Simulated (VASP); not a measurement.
# BaH2 (Pnma) in VASP: notebook, part 3 of 3

VASP 6.6.1. The steps go on from the part before.

### 5 Electric field gradients, PBE

File INCAR:

```
PREC = Accurate ; ENCUT = 520
EDIFF = 1E-8 ; ISMEAR = -1
SIGMA = 0.02 ; LREAL = False
LASPH = True ; NELM = 100
ALGO = Fast ; ISIF = 2
LWAVE = False ; LCHARG = False
GGA = PE ; LEFG = True
NBANDS = 36
```

File KPOINTS:

```
regular mesh
0
Gamma
  4 7 4
```

File POSCAR:

```
BaH2
1.0
    6.8427980200      0.0000000000      0.0000000000
    0.0000000000      4.1782928000      0.0000000000
    0.0000000000      0.0000000000      7.8907574300
Ba H
4 8
Direct
    0.7605195900      0.2500000000      0.3871137100
    0.2394804100      0.7500000000      0.6128862900
    0.2605195900      0.2500000000      0.1128862900
    0.7394804100      0.7500000000      0.8871137100
    0.5281610900      0.2500000000      0.6808227800
    0.4718389100      0.7500000000      0.3191772200
    0.0281610900      0.2500000000      0.8191772200
    0.9718389100      0.7500000000      0.1808227800
    0.3549160500      0.7500000000      0.9284304700
    0.6450839500      0.2500000000      0.0715695300
    0.8549160500      0.7500000000      0.5715695300
    0.1450839500      0.2500000000      0.4284304700
```

Potentials or basis: VASP PAW PBE potentials, release 64 (Ba_sv, H).

Launch:

```
$ cat potpaw_PBE.64/Ba_sv/POTCAR potpaw_PBE.64/H/POTCAR > POTCAR
$ mpirun -np 1 vasp_std > vasp.out
```

OUTCAR:

```text
PREC = Accurate
   ENCUT = 520
   EDIFF = 1E-8
   ISMEAR = -1
   LREAL = False
   LASPH = True
   NELM = 100
   ISIF = 2
   GGA = PE

 ion  position               nearest neighbor table
   1  0.761  0.250  0.387-  10 2.61  11 2.63  11 2.63  12 2.65   5 2.81   3 4.05   3 4.05   2 4.28
                             2 4.28   4 4.47   4 4.47   4 4.47   4 4.47   2 4.50   2 4.50
   2  0.239  0.750  0.613-   9 2.61  12 2.63  12 2.63  11 2.65   6 2.81   4 4.05   4 4.05   1 4.28
                             1 4.28   3 4.47   3 4.47   3 4.47   3 4.47   1 4.50   1 4.50
   3  0.261  0.250  0.113-  12 2.61   9 2.63   9 2.63  10 2.65   7 2.81   1 4.05   1 4.05   4 4.28
                             4 4.28   2 4.47   2 4.47   2 4.47   2 4.47   4 4.50   4 4.50
   4  0.739  0.750  0.887-  11 2.61  10 2.63  10 2.63   9 2.65   8 2.81   2 4.05   2 4.05   3 4.28
                             3 4.28   1 4.47   1 4.47   1 4.47   1 4.47   3 4.50   3 4.50
   5  0.528  0.250  0.681-   1 2.81
   6  0.472  0.750  0.319-   2 2.81
   7  0.028  0.250  0.819-   3 2.81
   8  0.972  0.750  0.181-   4 2.81
   9  0.355  0.750  0.928-   2 2.61   3 2.63   3 2.63   4 2.65
  10  0.645  0.250  0.072-   1 2.61   4 2.63   4 2.63   3 2.65
  11  0.855  0.750  0.572-   4 2.61   1 2.63   1 2.63   2 2.65
  12  0.145  0.250  0.428-   3 2.61   2 2.63   2 2.63   1 2.65

  LATTYP: Found a simple orthorhombic cell.
 ALAT       =     4.1782928000
 B/A-ratio  =     1.6377018911
 C/A-ratio  =     1.8885123202

  Lattice vectors:

 A1 = (   0.0000000000,  -4.1782928000,   0.0000000000)
 A2 = (   6.8427980200,   0.0000000000,   0.0000000000)
 A3 = (   0.0000000000,   0.0000000000,   7.8907574300)

Analysis of symmetry for initial positions (statically):
=====================================================================
 Subroutine PRICEL returns:
 Original cell was already a primitive cell.

 Routine SETGRP: Setting up the symmetry group for a
 simple orthorhombic supercell.

 Subroutine GETGRP returns: Found  8 space group operations
 (whereof  2 operations were pure point group operations)
[... 1161 lines left out ...]
      6.65010      3.13372      1.42683        -0.005374     -0.000000     -0.012219
      2.42862      3.13372      7.32602         0.000776     -0.000000      0.008127
      4.41418      1.04457      0.56474        -0.000776      0.000000     -0.008127
      5.85002      3.13372      4.51012         0.000776      0.000000     -0.008127
      0.99278      1.04457      3.38064        -0.000776      0.000000      0.008127
 -----------------------------------------------------------------------------------
    total drift:                                0.000000      0.000000      0.000000

  FREE ENERGIE OF THE ION-ELECTRON SYSTEM (eV)
  ---------------------------------------------------
  free  energy   TOTEN  =       -40.5919719198 eV

  energy  without entropy=      -40.5919719198  energy(sigma->0) =      -40.59197192

 Electric field gradients (V/A^2)
---------------------------------------------------------------------
 ion       V_xx      V_yy      V_zz      V_xy      V_xz      V_yz
---------------------------------------------------------------------
   1      38.103    -2.982   -35.121     0.000   -35.082    -0.000
   2      38.103    -2.982   -35.121    -0.000   -35.082     0.000
   3      38.103    -2.982   -35.121    -0.000    35.082     0.000
   4      38.103    -2.982   -35.121    -0.000    35.082     0.000
   5       0.092     0.176    -0.268     0.000     0.052    -0.000
   6       0.092     0.176    -0.268     0.000     0.052     0.000
   7       0.092     0.176    -0.268    -0.000    -0.052     0.000
   8       0.092     0.176    -0.268     0.000    -0.052     0.000
   9      -0.395    -0.142     0.537    -0.000    -0.214    -0.000
  10      -0.395    -0.142     0.537     0.000    -0.214     0.000
  11      -0.395    -0.142     0.537     0.000     0.214    -0.000
  12      -0.395    -0.142     0.537    -0.000     0.214    -0.000
---------------------------------------------------------------------

 Electric field gradients after diagonalization (V/A^2)
 (convention: |V_zz| > |V_xx| > |V_yy|)
----------------------------------------------------------------------
 ion       V_xx      V_yy      V_zz     asymmetry (V_yy - V_xx)/ V_zz
----------------------------------------------------------------------
   1     -49.216    -2.982    52.198       0.886
   2     -49.216    -2.982    52.198       0.886
   3     -49.216    -2.982    52.198       0.886
   4     -49.216    -2.982    52.198       0.886
   5       0.176     0.099    -0.275       0.278
   6       0.176     0.099    -0.275       0.278
   7       0.176     0.099    -0.275       0.278
   8       0.176     0.099    -0.275       0.278
   9      -0.442    -0.142     0.584       0.513
  10      -0.442    -0.142     0.584       0.513
  11      -0.442    -0.142     0.584       0.513
  12      -0.442    -0.142     0.584       0.513
----------------------------------------------------------------------

           NMR quadrupolar parameters

 Cq : quadrupolar parameter    Cq=e*Q*V_zz/h
 eta: asymmetry parameters     (V_yy - V_xx)/ V_zz
 Q  : nuclear electric quadrupole moment in mb (millibarn)
----------------------------------------------------------------------
 ion       Cq(MHz)       eta       Q (mb)
----------------------------------------------------------------------
   1       0.126       0.886       1.000
   2       0.126       0.886       1.000
   3       0.126       0.886       1.000
   4       0.126       0.886       1.000
   5      -0.001       0.278       1.000
   6      -0.001       0.278       1.000
   7      -0.001       0.278       1.000
   8      -0.001       0.278       1.000
   9       0.001       0.513       1.000
  10       0.001       0.513       1.000
  11       0.001       0.513       1.000
  12       0.001       0.513       1.000
----------------------------------------------------------------------
```

OSZICAR:

```text
N       E                     dE             d eps       ncg     rms          rms(c)
DAV:   1     0.313572954284E+03    0.31357E+03   -0.19927E+04  2592   0.113E+03
DAV:   2    -0.183092451041E+02   -0.33188E+03   -0.31609E+03  3948   0.225E+02
DAV:   3    -0.427634046073E+02   -0.24454E+02   -0.24308E+02  3392   0.649E+01
DAV:   4    -0.434549945463E+02   -0.69159E+00   -0.69093E+00  3984   0.910E+00
[... 15 lines left out ...]
RMM:  20    -0.405919718252E+02    0.14637E-06   -0.53196E-07  4609   0.211E-03    0.707E-04
RMM:  21    -0.405919718993E+02   -0.74129E-07   -0.81966E-08  3588   0.142E-03    0.320E-04
RMM:  22    -0.405919718979E+02    0.14479E-08   -0.10951E-07  2777   0.863E-04    0.265E-04
RMM:  23    -0.405919719152E+02   -0.17324E-07   -0.48358E-09  2532   0.722E-04    0.115E-04
RMM:  24    -0.405919719198E+02   -0.46234E-08   -0.53958E-08  2290   0.523E-04
   1 F= -.40591972E+02 E0= -.40591972E+02  d E =-.165634E-11
```

Wall time 10 min (1 thread of Intel Xeon Platinum 8488C (Sapphire Rapids), shared host); peak memory 0.43 GiB.

Results:

```
Free energy            : -40.5920 eV
Pressure               : -0.1 GPa
Largest force          : 0.022 eV/Å
Band gap on the k mesh : 2.93 eV, indirect (least direct gap 3.39 eV)
```

Forces in eV/Å, atoms in the order of the input:
```
Ba   0.007  0.000  0.021
Ba  -0.007  0.000 -0.021
Ba   0.007  0.000 -0.021
Ba  -0.007  0.000  0.021
H    0.005  0.000 -0.012
H   -0.005  0.000  0.012
H    0.005  0.000  0.012
H   -0.005  0.000 -0.012
H    0.001  0.000  0.008
H   -0.001  0.000 -0.008
H    0.001  0.000 -0.008
H   -0.001  0.000  0.008
```

Stress tensor (GPa, compression positive):
```
 0.02  0.00  0.00
 0.00 -0.14  0.00
 0.00  0.00 -0.06
```

Electric field gradients, principal values (V/Å²):
| atom | Vxx | Vyy | Vzz |
| --- | --- | --- | --- |
| 1 Ba | -2.982 | -49.216 | 52.198 |
| 2 Ba | -2.982 | -49.216 | 52.198 |
| 3 Ba | -2.982 | -49.216 | 52.198 |
| 4 Ba | -2.982 | -49.216 | 52.198 |
| 5 H | 0.099 | 0.176 | -0.275 |
| 6 H | 0.099 | 0.176 | -0.275 |
| 7 H | 0.099 | 0.176 | -0.275 |
| 8 H | 0.099 | 0.176 | -0.275 |
| 9 H | -0.142 | -0.442 | 0.584 |
| 10 H | -0.142 | -0.442 | 0.584 |
| 11 H | -0.142 | -0.442 | 0.584 |
| 12 H | -0.142 | -0.442 | 0.584 |

Caveat: spin-orbit coupling is left out, which moves the levels of the heavy elements; an odd mesh through Γ misses points on the zone boundary, where band edges often lie.

### 6 Overview

```tsv
level	k mesh	gap on the mesh (eV)	pressure (GPa)	largest force (eV/Å)
PBE	3 × 5 × 3	2.92	-0.1	0.02
r2SCAN	3 × 5 × 3	3.35	-0.1	0.01
PBE	4 × 7 × 4	2.93	-0.1	0.02
```

Alike in all rows: task electric field gradients; potentials or basis VASP PAW PBE potentials, release 64 (Ba_sv, H); no spin polarisation; cell as given; cutoff (eV) 520; smearing fermi-dirac 0.02 eV.

On the cell as given the gap runs from 2.92 eV (PBE) to 3.35 eV (r2SCAN); the meshes differ, which moves gaps too.

Caveats: spin-orbit coupling is left out, which moves the levels of the heavy elements; an odd mesh through Γ misses points on the zone boundary, where band edges often lie; the PAW data sets were made with another functional, which shifts forces and pressure a little (some runs).

Absolute energies hang on the potentials; compare differences alone.
